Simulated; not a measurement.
# ThCo: competing magnetic orders, part 2 of 2

Aim: compare arrangements of the moments in a cell of ThCo: parallel, none, and patterns of up and down. Methods of the runs shown: PAW and LAPW. Its runs: parallel moments (PAW and LAPW); no spin polarisation (PAW); moments start +- (PAW and LAPW).

DFT PBE; a database cell (COD).

## (5) Moments start +-, PAW

File input.yaml:

```yaml
crystal:
  lattice:
    - [1.87, -5.44, 0.0]
    - [1.87, 5.44, 0.0]
    - [0.0, 0.0, 4.16]
  atoms:
    - { symbol: Th, position: [0.864, 0.136, 0.25] }
    - { symbol: Th, position: [0.136, 0.864, 0.75] }
    - { symbol: Co, position: [0.584, 0.416, 0.25], spin: 2.0 }
    - { symbol: Co, position: [0.416, 0.584, 0.75], spin: -2.0 }
magnetization:
  spin_polarized: true
kpoints:
  mp_grid: { grid: [8, 8, 7] }
scf:
  occupations: { method: fermi_dirac, width: 0.05 }
  lower_state_search: "off"
hamiltonian:
  xc: pbe
  pseudopotentials: { kind: paw }
output:
  forces: true
  stress: true
  eigenvalues: true
  populations: true
  write_density: true
  write_potential: true
  elf: true
  volumetric_format: npy
```

On the command line:

```bash
$ dft run input.yaml --threads 2 --pin off --max-ram 6144MiB --backend cpu --events-out ev --progress --plain --runs-dir out
```

Standard output:

```text
Th: projections on atomic orbitals take those of the free atom [Xe 4f14 5d10] 5f0 6s2 6p6 6d2 7s2, of charge +0.00 (hamiltonian.pseudopotentials.projection_atoms); the dataset's partial waves leave at most 9.8e-5 of an orbital's norm unspanned inside its sphere
Engine: dft
Pseudopotentials: kind: paw
Pseudopotential: Th, paw, valence charge 12, recommended cutoff 420 eV (normal)
Pseudopotential: Co, paw, valence charge 17, recommended cutoff 420 eV (normal)
Functional definition: PBE
  parameter kappa = 0.804
  parameter beta = 0.06672455060314922
  exchange = pbe_x(kappa = kappa, mu = beta*pi^2/3)
  correlation = pbe_c(beta = beta)
Crystal: 4 atoms, lattice volume = 84.638 Å³
Basis set: ecut = 420 eV, 1649 PW (Γ), exchange–correlation on 80×80×60 points (8 copies of the dense FFT grid, shifted against one another)
Bands: 38, of which v1, the nominal top of the filled ones, is band 29 counted from 1 (28 counted from 0)
Symmetry: 4 space group operations
Space group: Amm2 (ITA 38), of the structure as read, at distance tolerance 4.4e-5 Å
Magnetic group: BNS 63.460 (UNI 558), of the structure as read, at distance tolerance 4.4e-5 Å
k-points: 84 of 448 (time reversal used)
Non-local potential: Th, projectors of the file, l = 0: 3, l = 1: 2, l = 2: 2, l = 3: 3
Non-local potential: Co, projectors of the file, l = 0: 3, l = 1: 2, l = 2: 3, l = 3: 1
PAW form: soft (Blöchl's): semilocal exchange-correlation on the pseudo side does not see the compensation charge
PAW one-centre angular grid: Th, 590 points (default); XC on 64 Gauss nodes
PAW one-centre angular grid: Co, 590 points (default); XC on 64 Gauss nodes
Initial density: superposition of atomic densities (chi_scale 0.1, normalization cell)
Starting moments: Σ|m| = 4 μB on 2 of 4 sites
Starting magnetic order: antiferromagnet; an inversion exchanges its spin sublattices: spin-degenerate at every k-point
Initial wavefunctions: pseudopotential atomic-orbital guess
Functional: x = pbe(κ = 0.804, μ = 0.2195149727645171), c = pbe(β = 0.06672455060314922)
SCF iter   1: F=—  HF=-36724.007670 eV  |F-HF|=—  |Δ(HF+E_count)|=         —  Δρ=1.42e-1 (↑1.42e-1 ↓1.42e-1)  dr2=4.11e1  dr2_m=7.57e0  M=-0.000 μB ∫|m|=1.099 μB  β_m=0.30  ethr=3.10e-3  ⟨swp⟩=6.5  Hψ=25810  notcnv=0  defer=23
preconditioner: auto → Kerker (q_TF=auto, 2.562 Å⁻¹)  [metal: Δε(μ)=0.008 eV  Ē_g=9.123 eV  σ=0.050 eV  W_gap=0.04  n_scr=26 (ndim 8)  ℏωp=24.9 eV  f_vac=0.000  D(μ)=2.43/eV (n_scr^D=12)]
spin=Collinear: Kerker preconditioning applied to the charge; magnetization (m = ρ↑ − ρ↓) channel mixes plain (no charge-response kernel on spin).
SCF iter   2: F=—  HF=-36722.860672 eV  |F-HF|=—  |Δ(HF+E_count)|=    1.15e0  Δρ=1.11e-1 (↑1.11e-1 ↓1.11e-1)  dr2=2.19e1  dr2_m=8.18e-1  M=-0.000 μB ∫|m|=2.299 μB  β_m=0.30  ethr=3.10e-3  ⟨swp⟩=3.9  Hψ=16472  notcnv=0  defer=395
SCF iter   3: F=—  HF=-36721.440447 eV  |F-HF|=—  |Δ(HF+E_count)|=    1.42e0  Δρ=6.00e-2 (↑6.00e-2 ↓5.99e-2)  dr2=6.15e0  dr2_m=2.14e0  M=0.000 μB ∫|m|=1.371 μB  β_m=0.30  ethr=3.10e-3  ⟨swp⟩=3.1  Hψ=14686  notcnv=0  defer=238
SCF iter   4: F=—  HF=-36724.289646 eV  |F-HF|=—  |Δ(HF+E_count)|=    2.85e0  Δρ=1.62e-1 (↑1.62e-1 ↓1.62e-1)  dr2=9.67e1  dr2_m=1.75e-2  M=-0.001 μB ∫|m|=2.627 μB  β_m=1.00  ethr=3.10e-3  ⟨swp⟩=5.5  Hψ=16633  notcnv=0  defer=332
SCF iter   5: F=—  HF=-36720.932284 eV  |F-HF|=—  |Δ(HF+E_count)|=    3.36e0  Δρ=4.85e-2 (↑4.85e-2 ↓4.83e-2)  dr2=3.17e0  dr2_m=1.24e0  M=0.000 μB ∫|m|=1.372 μB  β_m=0.30  ethr=3.10e-3  ⟨swp⟩=4.4  Hψ=15541  notcnv=0
SCF iter   6: F=—  HF=-36720.817667 eV  |F-HF|=—  |Δ(HF+E_count)|=   1.15e-1  Δρ=2.94e-2 (↑2.91e-2 ↓2.94e-2)  dr2=1.22e0  dr2_m=3.93e-1  M=-0.001 μB ∫|m|=1.553 μB  β_m=0.30  ethr=3.10e-3  ⟨swp⟩=3.1  Hψ=10885  notcnv=0  defer=280
SCF iter   7: F=—  HF=-36720.802177 eV  |F-HF|=—  |Δ(HF+E_count)|=   1.55e-2  Δρ=2.36e-2 (↑2.36e-2 ↓2.28e-2)  dr2=1.29e-1  dr2_m=3.92e-1  M=0.001 μB ∫|m|=1.348 μB  β_m=0.30  ethr=2.10e-3  ⟨swp⟩=1.9  Hψ=7020  notcnv=0  defer=285
SCF iter   8: F=—  HF=-36720.822036 eV  |F-HF|=—  |Δ(HF+E_count)|=   1.99e-2  Δρ=2.33e-2 (↑1.82e-2 ↓2.33e-2)  dr2=2.66e-2  dr2_m=3.32e-1  M=-0.009 μB ∫|m|=1.199 μB  β_m=0.30  ethr=2.22e-4  ⟨swp⟩=2.3  Hψ=7504  notcnv=0  defer=326
SCF iter   9: F=—  HF=-36720.843972 eV  |F-HF|=—  |Δ(HF+E_count)|=   2.19e-2  Δρ=1.90e-2 (↑1.90e-2 ↓1.85e-2)  dr2=6.82e-3  dr2_m=2.70e-1  M=-0.000 μB ∫|m|=1.071 μB  β_m=0.30  ethr=4.58e-5  ⟨swp⟩=1.7  Hψ=7505  notcnv=0  defer=326
Mixer restart at iter 9: flushing history
spin-set hold released at iteration 9 (site moments contracting): the magnetisation degrees of freedom join the quasi-Newton model from the next iteration; the mixer history was flushed
SCF iter  10: F=—  HF=-36720.862962 eV  |F-HF|=—  |Δ(HF+E_count)|=   1.90e-2  Δρ=1.69e-2 (↑1.58e-2 ↓1.69e-2)  dr2=1.06e-3  dr2_m=2.08e-1  M=-0.002 μB ∫|m|=0.970 μB  β_m=0.40  ethr=1.18e-5  ⟨swp⟩=2.1  Hψ=8558  notcnv=0  defer=324
SCF iter  11: F=—  HF=-36720.974205 eV  |F-HF|=—  |Δ(HF+E_count)|=   1.11e-1  Δρ=2.99e-2 (↑2.99e-2 ↓1.52e-2)  dr2=1.25e0  dr2_m=8.60e-2  M=0.018 μB ∫|m|=0.571 μB  β_m=0.14  ethr=1.83e-6  ⟨swp⟩=3.7  Hψ=16488  notcnv=0  defer=313  recentre
SCF iter  12: F=—  HF=-36720.898969 eV  |F-HF|=—  |Δ(HF+E_count)|=   7.52e-2  Δρ=1.25e-2 (↑9.53e-3 ↓1.25e-2)  dr2=6.52e-3  dr2_m=9.44e-2  M=-0.003 μB ∫|m|=0.694 μB  β_m=0.30  ethr=1.83e-6  ⟨swp⟩=3.5  Hψ=16360  notcnv=0  defer=298
SCF iter  13: F=—  HF=-36720.928066 eV  |F-HF|=—  |Δ(HF+E_count)|=   2.91e-2  Δρ=4.30e-3 (↑4.30e-3 ↓3.98e-3)  dr2=3.75e-2  dr2_m=1.41e-3  M=-0.001 μB ∫|m|=0.137 μB  β_m=0.37  ethr=1.83e-6  ⟨swp⟩=3.3  Hψ=15247  notcnv=0  defer=297
SCF iter  14: F=—  HF=-36720.928698 eV  |F-HF|=—  |Δ(HF+E_count)|=   6.32e-4  Δρ=2.95e-3 (↑2.85e-3 ↓2.95e-3)  dr2=1.76e-2  dr2_m=9.32e-4  M=-0.001 μB ∫|m|=0.114 μB  β_m=0.68  ethr=1.83e-6  ⟨swp⟩=2.0  Hψ=9852  notcnv=0  defer=294
SCF iter  15: F=—  HF=-36720.931240 eV  |F-HF|=—  |Δ(HF+E_count)|=   2.54e-3  Δρ=1.68e-3 (↑1.68e-3 ↓1.67e-3)  dr2=7.79e-3  dr2_m=3.94e-5  M=0.001 μB ∫|m|=0.025 μB  β_m=0.62  ethr=1.83e-6  ⟨swp⟩=2.0  Hψ=11370  notcnv=0  defer=294
SCF iter  16: F=—  HF=-36720.930916 eV  |F-HF|=—  |Δ(HF+E_count)|=   3.23e-4  Δρ=3.11e-4 (↑2.81e-4 ↓3.11e-4)  dr2=1.78e-4  dr2_m=7.09e-6  M=0.000 μB ∫|m|=0.015 μB  β_m=0.81  ethr=1.83e-6  ⟨swp⟩=2.0  Hψ=8146  notcnv=0  defer=294
SCF iter  17: F=—  HF=-36720.930966 eV  |F-HF|=—  |Δ(HF+E_count)|=   4.99e-5  Δρ=3.52e-4 (↑3.52e-4 ↓3.46e-4)  dr2=3.13e-4  dr2_m=5.94e-6  M=0.000 μB ∫|m|=0.011 μB  β_m=0.91  ethr=3.07e-7  ⟨swp⟩=2.1  Hψ=10555  notcnv=0  defer=294
SCF iter  18: F=—  HF=-36720.930964 eV  |F-HF|=—  |Δ(HF+E_count)|=   1.55e-6  Δρ=8.99e-5 (↑6.44e-5 ↓8.99e-5)  dr2=1.75e-5  dr2_m=2.14e-7  M=-0.000 μB ∫|m|=0.002 μB  β_m=0.86  ethr=3.07e-7  ⟨swp⟩=2.0  Hψ=7911  notcnv=0  defer=294
SCF iter  19: F=—  HF=-36720.930969 eV  |F-HF|=—  |Δ(HF+E_count)|=   4.25e-6  Δρ=2.03e-5 (↑1.84e-5 ↓2.03e-5)  dr2=9.74e-7  dr2_m=2.15e-8  M=0.000 μB ∫|m|=0.001 μB  β_m=0.93  ethr=3.01e-8  ⟨swp⟩=1.1  Hψ=6380  notcnv=0  defer=294
SCF iter  20: F=—  HF=-36720.930969 eV  |F-HF|=—  |Δ(HF+E_count)|=   5.69e-8  Δρ=9.78e-6 (↑9.37e-6 ↓9.78e-6)  dr2=2.62e-7  dr2_m=1.44e-9  M=0.000 μB ∫|m|=0.000 μB  β_m=0.97  ethr=1.68e-9  ⟨swp⟩=2.1  Hψ=8143  notcnv=0  defer=294
iter 21 did not close the SCF: its close was put off for a magnetic moment that had not settled (scf_convergence_deferred on its scf_iter line)
SCF iter  21: F=-36720.930969 eV  HF=-36720.930969 eV  |F-HF|=5.84e-8  |Δ(HF+E_count)|=   2.25e-9  Δρ=5.10e-6 (↑5.10e-6 ↓4.31e-6)  dr2=5.99e-8  dr2_m=3.17e-10  M=0.000 μB ∫|m|=0.000 μB  β_m=0.75  ethr=1.72e-10  ⟨swp⟩=16.9  Hψ=46121  notcnv=0
iter 22 did not close the SCF: its close was put off for a magnetic moment that had not settled (scf_convergence_deferred on its scf_iter line)
SCF iter  22: F=-36720.930969 eV  HF=-36720.930969 eV  |F-HF|=4.86e-9  |Δ(HF+E_count)|=   2.63e-9  Δρ=1.69e-6 (↑1.69e-6 ↓1.11e-6)  dr2=5.62e-9  dr2_m=1.11e-10  M=0.000 μB ∫|m|=0.000 μB  β_m=0.88  ethr=1.03e-10  ⟨swp⟩=6.1  Hψ=33417  notcnv=0
SCF iter  23: F=-36720.930969 eV  HF=-36720.930969 eV  |F-HF|=3.51e-9  |Δ(HF+E_count)|=  9.46e-11  Δρ=1.36e-6 (↑1.36e-6 ↓9.89e-7)  dr2=3.87e-9  dr2_m=3.31e-11  M=0.000 μB ∫|m|=0.000 μB  ethr=9.70e-12  ⟨swp⟩=5.5  Hψ=30429  notcnv=0
WARN: the starting moments were not kept: the SCF closed with an absolute magnetisation of 1.9e-5 μB, where they sum to 4 μB in size (2 sites). That is at most 0.1 of that sum. Measured as dr2_m measures the in/out step, that magnetisation stands 1.8e-10 eV from none, at or under the dr2_threshold of 1.0e-7 eV: it is no larger than a step whose dr2_m would equal this threshold. The system may hold no moment; this SCF shows only that its start led to no more than that. To try another start: raise the starting moments (crystal.atoms[].spin, magnetization.per_species, magnetization.initial_magnetization, or on a non-collinear deck that types none of these the spinor_matrix: blocks that start its atoms; where the total moment is fixed, keep their sum and leave initial_magnetization as it is; typed ones take the place of any that the run laid by itself, positive ones on a crystal's lanthanoids without a Hubbard term where scf.initial_density.shell_occupations: [] is typed) or, if the notice of its spin-set hold's release reads "site moments contracting" or "site moments show no strong build", lengthen the hold (scf.mixing.spin_hold: { on: { confirm: 4 } }). Each may lead to a state that holds a moment. A second SCF, from the converged charge density, with the starting moments and any scf.initial_density.shell_occupations laid on it anew, would have followed, and was not run: the deck does not ask for one (magnetization.retry_lost_moments is false, the default). To let it run, set magnetization.retry_lost_moments: true and run the deck again, where that key's refused combinations let it; where memory then withholds it, that run's warning says so.
SCF 1 converged in 23 iterations: F = -36720.930969 eV  dr2 = 3.87e-9
SCF converged after 23 iterations
Magnetization: 0.0000 μB (29.0000 up, 29.0000 down)
Absolute magnetization: 0.0000 μB (∫|ρ↑−ρ↓|, with the PAW one-centre terms)
Spin contamination: 0.0000 ħ² per cell (⟨S²⟩ above its minimum at these occupations)
Per-site moments (μB) at R_I (Å): [(-1.2857150123261078e-6, 1.1771353991792959), (-1.622556417239554e-6, 1.1771353991792959), (6.852431845154581e-6, 1.1422153353269253), (4.022069287935659e-6, 1.1422153353269253)]
Free energy (F): -36720.930969 eV
Harris-Foulkes:  -36720.930969 eV  (|F-HF|=3.51e-9)
Internal energy: -36720.902567 eV  (E = F + TS)
E sigma→0 (E₀):  -36720.916768 eV
Entropy (-TS):   -0.028401 eV (-7.100 meV/atom)
Fermi energy:    16.584406 eV
--- Per-component energies (eV) ---
  E_band       = -514.343423
  E_kinetic    = 1370.630008
  E_local      = -8440.472288  (includes V_loc(G=0)·N_el)
  E_nonlocal   = 1231.374013
  E_hartree    = 3588.309115
  E_xc         = -1096.114255
  E_vxc        = -766.246200  (∫ρ·V_xc dr)
  E_paw        = -27136.035338  (= ΣΔE_a)
  E_vpaw       = -1086.254240  (= ΣTr[D̂ρ^β])
  E_aug_tail   = 0.000154  (compensation charges beyond the density's cutoff)
  E_ewald      = -6238.593976
  E_smearing   = -0.028401  (= −TS)
  E_closure    = 0.000000  (closes the sum)
  Σ components = -36720.930969   (vs F -36720.930969, Δ=0.00e0)
--- Forces (eV/Å), atoms counted from 1 ---
  atom   1  Th     0.00000000    -0.28640598     0.00000000
  atom   2  Th     0.00000000     0.28640683     0.00000000
  atom   3  Co     0.00000000    -0.38303786     0.00000000
  atom   4  Co     0.00000000     0.38303898     0.00000000
  max |Σ_I F_I| component: 1.97e-6 eV/Å
--- Stress (GPa, compression-positive) ---
       -2.288380       0.000000       0.000000
        0.000000      -1.428210       0.000000
        0.000000       0.000000      -2.815024
  P = ⅓ Tr σ = -2.1772 GPa (-21.772 kbar)
--- Band table (eV; the first three rows and the last of 168) ---
  k-point 0 ↑: bands = ["-77.8016", "-77.7971", "-41.1479", "-41.1208", "-41.1188", "-41.0995", "-41.0927", "-41.0874", "-22.4628", "-22.3021", "-1.2559", "-0.6905", "-0.1219", "0.0420", "0.0669", "0.2019", "10.6389", "12.6957", "13.5716", "13.6969", "14.0473", "14.3954", "14.9154", "15.1027", "15.1494", "15.7200", "15.7805", "15.7884", "17.1738", "17.9033", "17.9940", "18.2175", "18.3800", "18.5895", "18.6431", "18.8421", "18.9962", "19.0543"]
  k-point 1 ↑: bands = ["-77.8013", "-77.7973", "-41.1475", "-41.1265", "-41.1135", "-41.0996", "-41.0924", "-41.0877", "-22.4522", "-22.3074", "-1.1869", "-0.7432", "-0.1120", "-0.0973", "0.0581", "0.1285", "11.0049", "12.9732", "13.5341", "13.8696", "14.3254", "14.4825", "14.8979", "15.1809", "15.2672", "15.5597", "15.6959", "15.7281", "17.0566", "17.8747", "17.9628", "18.0104", "18.2322", "18.3967", "18.5333", "18.9989", "19.0009", "19.1085"]
  k-point 2 ↑: bands = ["-77.8007", "-77.7980", "-41.1460", "-41.1331", "-41.1082", "-41.1002", "-41.0916", "-41.0884", "-22.4241", "-22.3236", "-0.9919", "-0.8388", "-0.4102", "-0.0846", "-0.0780", "0.0331", "11.9352", "13.4224", "13.7624", "14.3121", "14.7383", "14.7681", "14.9647", "15.0037", "15.4695", "15.5469", "15.5850", "15.6335", "16.6364", "17.4568", "17.4763", "17.8301", "18.0874", "18.2948", "18.6214", "18.8218", "18.9627", "19.1617"]
  k-point 83 ↓: bands = ["-77.7998", "-77.7988", "-41.1432", "-41.1389", "-41.1041", "-41.1016", "-41.0906", "-41.0894", "-22.3706", "-22.3658", "-1.3474", "-1.3153", "-0.0724", "0.0263", "0.0799", "0.0980", "13.1784", "13.4030", "14.2641", "14.4209", "14.7558", "14.7943", "14.8482", "14.9654", "15.2074", "15.4404", "15.4534", "15.7063", "16.4309", "16.5897", "17.9746", "18.0459", "18.2294", "18.2373", "18.3747", "18.8679", "19.0772", "19.1396"]
--- Löwdin populations: 4 sites ---
  site symbol       q [e]    m [muB]
     0     Th     12.2300    -0.0000
     1     Th     12.2300    -0.0000
     2     Co     16.6489     0.0000
     3     Co     16.6489     0.0000
  spilling = 0.004174 (of n_electrons = 58.000000)
```

Run time: 89 s. Hardware: 2 threads of Arm Neoverse V1, shared host; peak memory 0.67 GiB.

Result: total moment 0.00 μB; site moments Th1 0.00, Th2 0.00, Co3 0.00, Co4 0.00 μB; pressure -2.18 GPa; no gap.

The fields are shown in the conventional cell of this run's space group, carried over from its grid by interpolation.

Density in a lattice plane of the grid's cell (edges 10.88 and 4.16 Å, at 0.000 of the third edge), which holds Th and Co.

Values in e/Å³, 6 rows by 12 columns:
```
 0.18  0.15  0.12  0.08  0.13  0.17  0.43 19.00  0.48  0.38  1.31  1.51
 0.18  0.15  0.12  0.08  0.13  0.16  0.44 18.99  0.48  0.38  1.31  1.51
 0.13  0.46  0.63  0.15  0.21  0.38  0.25  0.38  0.21  0.15  0.63  0.46
 0.18  1.51  1.31  0.38  0.48 18.99  0.44  0.16  0.13  0.08  0.12  0.15
 0.18  1.51  1.31  0.38  0.48 19.00  0.43  0.17  0.13  0.08  0.12  0.15
 0.13  0.46  0.63  0.15  0.21  0.36  0.25  0.36  0.21  0.15  0.63  0.46
```
Columns run along the first of these edges and rows up along the second, over one cell in 12 and 6 even steps from the bottom left corner. Atoms in the plane (fractional): Th at (0.14, 0.25), Th at (0.86, 0.75), Co at (0.42, 0.25), Co at (0.58, 0.75).

ELF in the same plane.

Values, 6 rows by 12 columns:
```
0.18 0.26 0.19 0.17 0.23 0.29 0.16 0.82 0.19 0.38 0.43 0.73
0.18 0.26 0.19 0.17 0.23 0.29 0.16 0.82 0.19 0.38 0.43 0.72
0.10 0.42 0.60 0.17 0.48 0.20 0.35 0.20 0.48 0.17 0.60 0.42
0.18 0.72 0.43 0.38 0.19 0.82 0.16 0.29 0.23 0.17 0.19 0.26
0.18 0.73 0.43 0.38 0.19 0.82 0.16 0.29 0.23 0.17 0.19 0.26
0.10 0.42 0.61 0.17 0.48 0.19 0.35 0.19 0.48 0.17 0.61 0.42
```
Columns run along the first of these edges and rows up along the second, over one cell in 12 and 6 even steps from the bottom left corner. Atoms in the plane (fractional): Th at (0.14, 0.25), Th at (0.86, 0.75), Co at (0.42, 0.25), Co at (0.58, 0.75).

Both are smooth fields of the valence electrons: close to the nuclei they are not physical.

Outside the cores ELF peaks at 0.53 beside Co, off the lines to its neighbours, 1.5 Å from Co.

## (6) Moments start +-, LAPW

Changes to input.yaml since step 5:

```diff
@@ -19,3 +19,3 @@
   xc: pbe
-  pseudopotentials: { kind: paw }
+  pseudopotentials: { kind: all_electron, lapw: { basis_error: 0.001 } }
 output:
@@ -25,5 +25 @@
   populations: true
-  write_density: true
-  write_potential: true
-  elf: true
-  volumetric_format: npy
```

On the command line:

```bash
$ dft run input.yaml --threads 2 --pin off --max-ram 6144MiB --backend cpu --events-out ev --progress --plain --runs-dir out
```

Standard output, shortened:

```text
Th: projections on atomic orbitals take those of the free atom 1s2 2s2 2p6 3s2 3p6 3d10 4s2 4p6 4d10 4f14 5s2 5p6 5d10 5f0 6s2 6p6 6d2 7s2, of charge +0.00 (hamiltonian.pseudopotentials.projection_atoms)
Co: projections on atomic orbitals take those of the free atom 1s2 2s2 2p6 3s2 3p6 3d7 4s2, of charge +0.00 (hamiltonian.pseudopotentials.projection_atoms)
LAPW: plane waves up to 7.931 Å⁻¹, error target 1.0e-3 eV per atom; small_component_spin mean_spin; Co in spheres of 1.385 Å, 17 of its electrons in bands, Dirac shells []; Th in spheres of 1.402 Å, 44 of its electrons in bands, Dirac shells []
[...]
[... 4 set-up lines as earlier in the session ...]
[...]
Crystal: 4 atoms, lattice volume = 84.638 Å³
Basis set: ecut = 239.64952377589785 eV, 723 PW (Γ), FFT grids on a1+a2, a2, a3, exchange–correlation at level 2
[...]
WARN: the starting moments were not kept: the SCF closed with an absolute magnetisation of 6.4e-6 μB, where they sum to 4 μB in size (2 sites). That is at most 0.1 of that sum. Measured as dr2_m measures the in/out step, that magnetisation stands 1.3e-12 eV from none, at or under the [...]
Per-site moments (μB) at R_I (Å): [(3.360342759606283e-7, 1.402021953722278), (6.3855362952836e-7, 1.402021953722278), (-1.9410489340287995e-6, 1.3845034161292005), (-9.97056226026416e-7, 1.3845034161292005)]
Free energy (F): -1514442.040072 eV
[...]
E sigma→0 (E₀):  -1514442.025883 eV
Entropy (-TS):   -0.028378 eV (-7.094 meV/atom)
Fermi energy:    20.781756 eV
[...]
--- Forces (eV/Å), atoms counted from 1 ---
  atom   1  Th     0.00000000    -0.28847854     0.00000000
  atom   2  Th     0.00000000     0.28847971     0.00000000
  atom   3  Co     0.00000000    -0.38095271     0.00000000
  atom   4  Co     0.00000000     0.38094794     0.00000000
[...]
--- Stress (GPa, compression-positive) ---
       -2.276639       0.000000       0.000000
        0.000000      -1.414252       0.000000
        0.000000       0.000000      -2.806409
  P = ⅓ Tr σ = -2.1658 GPa (-21.658 kbar)
--- Band table (eV; the first three rows and the last of 168) ---
[...]
--- Löwdin populations: 4 sites ---
  site symbol       q [e]    m [muB]
     0     Th     90.2827     0.0000
     1     Th     90.2827     0.0000
     2     Co     26.5998    -0.0000
     3     Co     26.5998    -0.0000
  spilling = 0.001004 (of n_electrons = 234.000000)
```

Wall time 10 min (2 threads of Arm Neoverse V1, shared host); peak memory 1.5 GiB.

Read from it: total moment 0.00 μB; site moments Th1 0.00, Th2 0.00, Co3 0.00, Co4 0.00 μB; pressure -2.17 GPa; no gap.

## (7) Side by side

The reference is each method's run with parallel moments; energies are per magnetic atom (2 in the cell).

| run | method | energy from the method's reference (meV/magnetic atom) | total moment (μB) | largest site moment (μB) | final signs, all atoms | cycles | time |
| --- | --- | --- | --- | --- | --- | --- | --- |
| parallel moments | LAPW | 0.0 | 0.00 | 0.00 | 0000 | 23 | 4.3 min |
| moments start +- | LAPW | 0.0 | 0.00 | 0.00 | 0000 | 26 | 10 min |
| parallel moments | PAW | 0.0 | 0.00 | 0.00 | 0000 | 21 | 39 s |
| no spin polarisation | PAW | 0.0 | – | – | – | 7 | 10 s |
| moments start +- | PAW | 0.0 | 0.00 | 0.00 | 0000 | 23 | 89 s |

Final signs are given up to a flip of all moments, with 0 for moments under 0.1 μB.

## (8) Results

What follows sums up all 2 parts.

| quantity | value |
| --- | --- |
| lowest state (LAPW), reached from several starts | Th1 0.00, Th2 0.00, Co3 0.00, Co4 0.00 μB |
| lowest state (PAW), reached from several starts | Th1 0.00, Th2 0.00, Co3 0.00, Co4 0.00 μB |
| its gain over no spin (PAW) | 0.0 meV/cell |

What this shows: By LAPW the starts «moments start +-» and «parallel moments» end in one state, the lowest found. By PAW the starts «parallel moments» and «moments start +-» end in one state, the lowest found. In «parallel moments», «moments start +-» the moments died away, leaving the non-magnetic state. A run can end in another pattern than it began with. Only this cell's orders were tried, so longer waves of spin are out of reach. Spin-orbit coupling is left out, though the cell holds Th; in elements this heavy it can shift bands and gaps by tenths of an eV.
